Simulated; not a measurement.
# WS2: relaxation of cell and atoms with RPBE+D3(BJ)

Aim: the relaxation of cell and atoms of WS2 with RPBE+D3(BJ).

Program: an electronic-structure code. These are calculated values, not measurements. Logs are shortened: lines on timing, memory, paths and dates and some standing lists are left out, and cuts for length are marked.

## 1. The slab as given

The cell holds a slab with vacuum, 12 atoms: a = 3.183 Å, b = 3.183 Å, c = 35.181 Å, α = 90.00°, β = 90.00°, γ = 120.00°.

## 2. Relaxation of cell and atoms, RPBE+D3(BJ)

input.yaml

```yaml
crystal:
  lattice:
    - [3.1831225544, 0.0, 0.0]
    - [-1.5915612772, 2.7566649955, 0.0]
    - [0.0, 0.0, 35.1805582101]
  atoms:
    - { symbol: W, position: [0.3333333333, 0.6666666667, 0.59231661] }
    - { symbol: W, position: [0.3333333333, 0.6666666667, 0.2234] }
    - { symbol: W, position: [0.6666666667, 0.3333333333, 0.7766] }
    - { symbol: W, position: [0.6666666667, 0.3333333333, 0.40768339] }
    - { symbol: S, position: [0.3333333333, 0.6666666667, 0.82114964] }
    - { symbol: S, position: [0.3333333333, 0.6666666667, 0.45202369] }
    - { symbol: S, position: [0.6666666667, 0.3333333333, 0.63662107] }
    - { symbol: S, position: [0.6666666667, 0.3333333333, 0.26774184] }
    - { symbol: S, position: [0.3333333333, 0.6666666667, 0.73225816] }
    - { symbol: S, position: [0.3333333333, 0.6666666667, 0.36337893] }
    - { symbol: S, position: [0.6666666667, 0.3333333333, 0.54797631] }
    - { symbol: S, position: [0.6666666667, 0.3333333333, 0.17885036] }
hamiltonian:
  xc: rpbe
  pseudopotentials: { kind: paw }
  dispersion: d3bj
kpoints:
  mp_grid: { grid: [10, 10, 1] }
scf:
  occupations: { method: fermi_dirac, width: 0.05 }
output:
  forces: true
  stress: true
  eigenvalues: true
  write_density: true
  write_potential: true
  elf: true
  volumetric_format: npy
relax:
  f_tol: 0.01
  max_steps: 40
  cell: { stress_tol: 0.05 }
```

Potentials or basis: built-in PAW.

Started as:

```console
$ dft run input.yaml --threads 4 --pin off --max-ram 11264MiB --backend cpu --events-out ev --progress --plain --runs-dir out
```

Output:

```text
Warning: RAYON_NUM_THREADS=4 ignored (pool sized by the plan → 4); use --threads N
Engine: dft, x86_64-unknown-linux-gnu
Pseudopotentials: kind: paw
Pseudopotential: W, paw, valence charge 14, recommended cutoff 420 eV (normal), W.paw
Pseudopotential: S, paw, valence charge 6, recommended cutoff 420 eV (normal), S.paw
Functional definition: RPBE
  parameter kappa = 0.804
  parameter beta = 0.06672455060314922
  exchange = rpbe_x(kappa = kappa, mu = beta*pi^2/3)
  correlation = pbe_c(beta = beta)
Crystal: 12 atoms, lattice volume = 308.702 Å³
Basis set: ecut = 420 eV, 6081 PW (Γ), exchange–correlation on 48×48×480 points (8 copies of the dense FFT grid, shifted against one another)
Bands: 64, of which v1, the nominal top of the filled ones, is band 52 counted from 1 (51 counted from 0)
Symmetry: 12 space group operations
Space group: P-3m1 (ITA 164), of the structure as read, at distance tolerance 6.8e-5 Å
k-points: 14 of 100
Non-local potential: W, projectors of the file, l = 0: 3, l = 1: 2, l = 2: 2, l = 3: 1
Non-local potential: S, projectors of the file, l = 0: 2, l = 1: 2, l = 2: 2
PAW form: soft (Blöchl's): semilocal exchange-correlation on the pseudo side does not see the compensation charge
PAW frozen core: W, regenerated for the run's functional, and the local potential with it (the file was generated under x = pbe(κ = 0.804, μ = 0.2195149727645171), c = pbe(β = 0.06672455060314922))
PAW frozen core: S, regenerated for the run's functional, and the local potential with it (the file was generated under x = pbe(κ = 0.804, μ = 0.2195149727645171), c = pbe(β = 0.06672455060314922))
PAW one-centre angular grid: W, 590 points (default); XC on 64 Gauss nodes
PAW one-centre angular grid: S, 110 points (default); XC on 64 Gauss nodes
[... 507 lines left out ...]
  atom   5  S     -0.00000000     0.00000000     0.00253832
  atom   6  S     -0.00000000    -0.00000000    -0.00060621
  atom   7  S      0.00000000     0.00000000     0.00232320
  atom   8  S      0.00000000     0.00000000    -0.00136049
  atom   9  S     -0.00000000    -0.00000000     0.00136049
  atom  10  S     -0.00000000    -0.00000000    -0.00232320
  atom  11  S      0.00000000     0.00000000     0.00060621
  atom  12  S      0.00000000     0.00000000    -0.00253832
  max |Σ_I F_I| component: 9.25e-18 eV/Å
--- Stress (GPa, compression-positive) ---
       -0.021179      -0.000000      -0.000000
       -0.000000      -0.021179      -0.000000
       -0.000000      -0.000000      -0.027892
  P = ⅓ Tr σ = -0.0234 GPa (-0.234 kbar)
--- Band table (eV; the first three rows and the last of 14) ---
  k-point 0: bands = ["-59.0110", "-59.0110", "-59.0110", "-59.0110", "-23.4489", "-23.4486", "-23.4486", "-23.4483", "-23.0716", "-23.0716", "-23.0716", "-23.0716", "-23.0713", "-23.0713", "-23.0713", "-23.0713", "-1.3367", "-1.0691", "-1.0686", "-0.5152", "0.0173", "0.8407", "0.8411", "1.4408", "6.4128", "7.3103", "7.3109", "8.6676", "10.3125", "11.8941", "11.8944", "12.0006", "12.0006", "12.0231", "12.0231", "12.0232", "12.0232", "12.0483", "12.0483", "13.3319", "13.3319", "13.3411", "13.4342", "13.4342", "13.4343", "13.4343", "13.5393", "13.5393", "14.6382", "15.3246", "15.3254", "15.6182", "17.6669", "17.6669", "17.8358", "17.8358", "17.8360", "17.8360", "17.9733", "17.9733", "18.0111", "18.0111", "18.1442", "18.1442"]
  k-point 1: bands = ["-59.0074", "-59.0074", "-59.0073", "-59.0073", "-23.4377", "-23.4374", "-23.4374", "-23.4372", "-23.1316", "-23.1316", "-23.1313", "-23.1313", "-23.0852", "-23.0852", "-23.0849", "-23.0849", "-1.1347", "-0.8722", "-0.8717", "-0.3096", "0.1290", "0.9384", "0.9388", "1.4996", "6.6581", "7.5137", "7.5142", "8.9152", "10.1146", "11.4763", "11.5041", "11.5042", "11.5715", "11.6956", "11.6960", "12.1857", "12.2212", "12.2214", "12.2656", "12.6573", "12.9989", "13.1159", "13.1160", "13.2292", "13.2877", "13.2878", "13.3968", "13.4370", "14.5814", "14.9419", "14.9422", "15.0435", "17.4499", "17.6412", "17.7285", "17.7289", "17.7418", "17.7419", "17.8222", "17.8836", "17.9592", "17.9593", "18.0241", "18.1919"]
  k-point 2: bands = ["-58.9978", "-58.9978", "-58.9978", "-58.9978", "-23.4082", "-23.4080", "-23.4079", "-23.4078", "-23.2861", "-23.2860", "-23.2857", "-23.2857", "-23.1206", "-23.1206", "-23.1203", "-23.1203", "-0.5623", "-0.3203", "-0.3198", "0.2597", "0.4475", "1.2090", "1.2093", "1.6592", "7.2915", "7.9918", "7.9924", "9.4511", "9.6265", "10.3390", "10.4010", "10.4012", "10.6737", "11.1460", "11.1463", "11.4112", "12.3153", "12.4076", "12.4078", "12.5805", "12.6481", "12.7810", "12.7810", "12.8344", "12.8654", "12.9163", "12.9164", "13.5210", "13.8622", "13.9196", "13.9725", "13.9725", "16.7828", "17.1517", "17.3081", "17.3082", "17.4581", "17.4585", "17.8509", "17.9024", "17.9323", "18.3856", "18.3859", "18.6582"]
  k-point 13: bands = ["-58.9686", "-58.9686", "-58.9686", "-58.9686", "-23.5486", "-23.5486", "-23.5482", "-23.5482", "-23.4234", "-23.4234", "-23.4231", "-23.4231", "-23.3176", "-23.3176", "-23.3174", "-23.3174", "1.9889", "2.0309", "2.0311", "2.1320", "2.1672", "2.2859", "2.2859", "2.3455", "8.0256", "8.1752", "8.1755", "8.2467", "8.3639", "8.4120", "8.4120", "8.5031", "9.6300", "9.6320", "9.6323", "9.8233", "9.9705", "9.9709", "10.0084", "10.4356", "10.5800", "11.0594", "11.6518", "11.6523", "11.9522", "11.9527", "12.3096", "12.7581", "14.1770", "14.4089", "14.4091", "14.7823", "16.5067", "17.2555", "17.3374", "17.3375", "17.5584", "17.7193", "17.7197", "18.6684", "18.8470", "18.9780", "18.9780", "19.0123"]
--- Relaxed structure (32 steps of the walk, 31 accepted, 1 SCFs on fresh bases) ---
  F+E_penalty+E_count = -48870.59644687 eV   max|allowed force component| = 2.538e-3 eV/Å   (the final SCF, on the basis selected at the relaxed cell)
  cell:  # Å, volume = 175.6185 Å³
    - [3.004184761092353, -1.3455068380154071e-33, 1.2620740755176888e-31]
    - [-1.5020923805461766, 2.6017003207680625, -5.915218119157521e-31]
    - [1.1208472111861519e-30, -6.091360243138335e-30, 22.4691297762908]
  atoms:
    - { symbol: W, position: [0.3333333333333333, 0.6666666666666666, 0.6249327834482566] }
    - { symbol: W, position: [0.3333333333333333, 0.6666666666666666, 0.12507669514184008] }
    - { symbol: W, position: [0.6666666666666666, 0.3333333333333333, 0.8749233048581601] }
    - { symbol: W, position: [0.6666666666666666, 0.3333333333333333, 0.375067216551743] }
    - { symbol: S, position: [0.3333333333333333, 0.6666666666666666, 0.9461919549804623] }
    - { symbol: S, position: [0.3333333333333333, 0.6666666666666666, 0.44632549942608696] }
    - { symbol: S, position: [0.6666666666666666, 0.3333333333333333, 0.6961922218834957] }
    - { symbol: S, position: [0.6666666666666666, 0.3333333333333333, 0.19634403025569988] }
    - { symbol: S, position: [0.3333333333333333, 0.6666666666666666, 0.8036559697443002] }
    - { symbol: S, position: [0.3333333333333333, 0.6666666666666666, 0.3038077781165045] }
    - { symbol: S, position: [0.6666666666666666, 0.3333333333333333, 0.5536745005739133] }
    - { symbol: S, position: [0.6666666666666666, 0.3333333333333333, 0.05380804501953796] }
```

v_z.tsv:

```text
# z_ang	v_es[eV]	v_tot[eV]
# format = dft-planar-average/11
# xc	rpbe
# density_cutoff_ev	1680
# datasets	W=:simpson_from_first_knot:soft:shift=332995	S=:simpson_from_first_knot:soft:shift=436211
# lattice	3.004184761	-0.000000000	0.000000000
# lattice	-1.502092381	2.601700321	-0.000000000
# lattice	0.000000000	-0.000000000	22.469129776
# sites	12
# site	74	0.000000000	1.734466881	14.041695813
# site	74	0.000000000	1.734466881	2.810364495
# site	74	1.502092381	0.867233440	19.658765281
# site	74	1.502092381	0.867233440	8.427433964
# site	16	0.000000000	1.734466881	21.260109830
# site	16	0.000000000	1.734466881	10.028545569
# site	16	1.502092381	0.867233440	15.642833383
# site	16	1.502092381	0.867233440	4.411679497
# site	16	0.000000000	1.734466881	18.057450280
# site	16	0.000000000	1.734466881	6.826296394
# site	16	1.502092381	0.867233440	12.440584207
# site	16	1.502092381	0.867233440	1.209019947
0.000000	1.755627e1	9.881692e0
0.140432	1.730567e1	9.439688e0
0.280864	1.649657e1	8.082860e0
0.421296	1.487308e1	5.692111e0
0.561728	1.238661e1	2.414041e0
0.702160	9.649984e0	-1.101302e0
[... 152 lines left out ...]
22.188266	1.649657e1	8.082860e0
22.328698	1.730567e1	9.439688e0
```

Wall time 2.3 min (4 threads of Intel Xeon 6975P-C (Granite Rapids), shared host); peak memory 0.96 GiB.

What came out:

- Free energy: -48870.5964 eV
- Relaxed volume: 14.63 Å³/atom
- Relaxed cell: a = 3.004 Å, b = 3.004 Å, c = 22.469 Å, α = 90.00°, β = 90.00°, γ = 120.00°
- Space group after relaxing (to 0.05 Å): P6_3/mmc (No. 194)
- Energy gained by relaxing: 208.6 meV/atom
- Ionic steps: 32
- Band gap on the k mesh: 0.34 eV, indirect (least direct gap 1.72 eV)

Forces in eV/Å, atoms in the order of the input:
```
W    0.000  0.000  0.002
W    0.000  0.000 -0.002
W    0.000  0.000  0.002
W    0.000  0.000 -0.002
S    0.000  0.000  0.003
S    0.000  0.000 -0.001
S    0.000  0.000  0.002
S    0.000  0.000 -0.001
S    0.000  0.000  0.001
S    0.000  0.000 -0.002
S    0.000  0.000  0.001
S    0.000  0.000 -0.003
```

The path:
```tsv
step	energy change (eV)	largest force (eV/Å)	volume (Å³)
1	0.0000	0.5845	308.70
2	-1.2833	0.2128	278.22
3	-1.6209	0.3182	261.37
4	-1.9047	0.1704	247.40
5	-1.9389	0.0837	243.56
6	-1.9397	0.0022	243.30
7	-1.9398	0.0070	243.02
8	-1.9410	0.0489	239.80
9	-1.9429	0.0794	235.57
10	-1.9456	0.0752	231.77
11	-1.9491	0.0389	228.30
12	-1.9527	0.0213	224.72
13	-1.9567	0.0517	221.12
14	-1.9616	0.0432	217.60
15	-1.9671	0.0966	214.19
16	-1.9745	0.0419	210.83
17	-1.9790	0.1940	207.95
18	-1.9934	0.0822	205.77
19	-2.0063	0.1052	201.25
20	-2.0264	0.0486	199.03
21	-2.0483	0.0546	196.16
22	-2.0748	0.0784	193.31
23	-2.1071	0.1037	190.55
24	-2.1466	0.1331	187.84
25	-2.1941	0.1659	185.25
26	-2.2565	0.2141	182.55
27	-2.3338	0.2512	179.91
28	-2.4252	0.2489	177.62
29	-2.4942	0.2194	175.24
30	-2.5121	0.0119	175.57
31	-2.5125	0.0022	175.62
32	-2.5027	0.0025	175.62
```

Final structure:
```
W S
1.0
     3.00418    0.00000    0.00000
    -1.50209    2.60170    0.00000
     0.00000    0.00000   22.46913
W S
4 8
Direct
  0.33333 0.66667 0.62493
  0.33333 0.66667 0.12508
  0.66667 0.33333 0.87492
  0.66667 0.33333 0.37507
  0.33333 0.66667 0.94619
  0.33333 0.66667 0.44633
  0.66667 0.33333 0.69619
  0.66667 0.33333 0.19634
  0.33333 0.66667 0.80366
  0.33333 0.66667 0.30381
  0.66667 0.33333 0.55367
  0.66667 0.33333 0.05381
```

Caveat: the volume moved by over 15 %; the plane-wave basis is chosen anew once the cell has moved, so the energies of steps on either side of that aren't comparable; spin-orbit coupling is left out, which moves the levels of the heavy elements; the PAW data sets come from PBE, with cores solved anew for the run's functional, which leaves a small shift of forces and pressure.
